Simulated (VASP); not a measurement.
**TlCl: equation of state with PBE**

Crystal: TlCl.

```
Tl Cl
1.0
     0.00000    3.21955    3.21955
     3.21955    0.00000    3.21955
     3.21955    3.21955    0.00000
Tl Cl
1 1
Direct
  0.00000 0.00000 0.00000
  0.50000 0.50000 0.50000
```

The cell comes from a database or a generator and needn't be the stable form of this composition.

* Program: VASP 6.6.1
* Task: equation of state
* Functional: PBE
* Potentials or basis: VASP PAW PBE potentials, release 64 (Tl_d, Cl)
* Cutoff: 520 eV
* k mesh: 7 × 7 × 7
* Occupations: fermi-dirac, width 0.05 eV
* Spin: no spin polarisation

| Item | Value |
| --- | --- |
| Equilibrium volume | 34.83 Å³/atom |
| Bulk modulus | 18.1 GPa |
| Pressure derivative of the bulk modulus | 5.0 |

Energy against volume, from the lowest point:
```tsv
volume (Å³/atom)	energy (meV/atom)
31.370	23.93
32.037	14.94
32.705	8.30
33.372	3.72
34.040	1.03
34.707	0.00
35.375	0.42
```

All runs of the series together: 80 s on 1 thread of Intel(R) Xeon(R) 6975P-C (Granite Rapids) (shared host).

The run has no spin-orbit coupling, so splittings on Tl are missing.
